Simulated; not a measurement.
## K2Au3 (Immm): electronic heat capacity and spin susceptibility from the density of states

The calculation used an electronic-structure code, DFT PBE, scalar-relativistic, plane waves, PAW.

Settings: cutoff 420 eV, Γ-centred mesh 10×10×10 on the computed 5-atom cell, Gaussian smearing of 0.10 eV; no spin polarisation.

Relaxed cell: Immm, a = 4.963 Å, b = 5.561 Å, c = 10.242 Å, α = 90.00°, β = 90.00°, γ = 90.00°, 5 atoms in the primitive cell. Whether it is the stable form of this composition wasn't checked.

The density of states at the Fermi level is 1.071 states/eV in the cell of 5 atoms (1 formula unit; both spins, tetrahedra on a 15×15×15 mesh).

Q: What Sommerfeld coefficient and Pauli susceptibility does this give?

A: Per formula unit N(E_F) = 1.071 states/eV. γ = (π²/3) k_B² N(E_F) N_A = 2.357 mJ/(mol K²) per state/eV, so γ = 2.5 mJ/(mol K²), a mole of formula units. χ_P = μ_B² N(E_F) N_A = 3.23×10⁻⁵ emu/mol per state/eV gives 3.5×10⁻⁵ emu/mol. This is the bare band result: a measured γ of the same phase is as a rule larger by a factor 1 + λ from phonons and spin fluctuations, the spin part of χ is larger by the Stoner factor, and a measured χ also holds orbital and core terms. N(E_F) at one energy is sensitive to the mesh where the density of states has sharp peaks.

Spin-orbit coupling is left out, which matters for the bands of heavy elements.

Cost: 1 run of about 4.7 core-minutes, on Arm Neoverse V1 (shared hosts).